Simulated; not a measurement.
NMR crystallography of YbH4N2: given against relaxed positions

Start: a measured structure from the Crystallography Open Database (COD), atoms as given.

```cif
data_YbH4N2
_symmetry_space_group_name_H-M 'I4_1/amd:1'
_symmetry_Int_Tables_number 141
_cell_length_a 5.1960
_cell_length_b 5.1960
_cell_length_c 10.4129
_cell_angle_alpha 90.000
_cell_angle_beta 90.000
_cell_angle_gamma 90.000
loop_
_atom_site_label
_atom_site_type_symbol
_atom_site_symmetry_multiplicity
_atom_site_Wyckoff_symbol
_atom_site_fract_x
_atom_site_fract_y
_atom_site_fract_z
Yb Yb 4 a 0.0000 0.0000 0.0000
H H 16 h 0.1570 0.0000 0.3079
N N 8 e 0.0000 0.0000 0.2481
```

One atom of each set is listed; the run and its k-mesh use a cell of 14 atoms with edges of 6.37, 6.37, 6.37 Å.

Computed with an electronic-structure code: DFT, PBE, plane waves and PAW (field gradients read without the response of the frozen cores, which leaves them typically 4 to 6 % off), scalar-relativistic, 420 eV cutoff, Γ-centred 9×9×9 k-points, Fermi–Dirac smearing 0.05 eV.

The largest force at the start is 0.86 eV/Å. Relaxing the ions at fixed cell moves them by 0.145 Å at most (atom 14, N) and 0.128 Å rms.

```csv
site,moved (Å),first shell before,first shell after,V_zz before (10²¹ V/m²),η before
Yb,0.000,6 N at 2.58–2.60 Å,6 N at 2.44–2.60 Å,0.005,0.00
H,0.134,1 N at 1.03 Å,1 N at 1.03 Å,3.72,0.09
N,0.145,"2 H at 1.03 Å, angle 105°","2 H at 1.03 Å, angle 104°",-6.71,0.87
```

Q: How do the gradients change?

A: 

```
site  V_zz after  η after  change of V_zz
  Yb      -16.12     0.00          -16.12
   H        3.54     0.08           -0.18
   N       -6.66     0.93           +0.05
```

The largest change of V_zz is on Yb, from 0.005 to -16.12. In per cent, |V_zz| changes by -5 on H, -1 on N (all sites that start above 2).

The run finds no gap above 0.1 eV (a metal, or nearly one), so the gradients can move by 10 % or more with the k-mesh. Semilocal functionals can leave a metal where correlation in the d or f shell opens a gap in the real compound, and that would change the values at and beside Yb.
After: Without spin–orbit coupling the gradients at and beside Yb can be off by some per cent, at some sites by more.

Of two timed runs behind this (inputs of 14 atoms), the shorter took 34 s of wall time and the longer 2.4 min, on one thread of Intel Xeon Platinum 8488C (Sapphire Rapids). Launch command: `dft run input.yaml --threads 1 --pin off --max-ram 3072MiB --backend cpu --events-out ev --progress --plain --runs-dir out`. The hosts were shared, so the times are rough. The program was a development build.
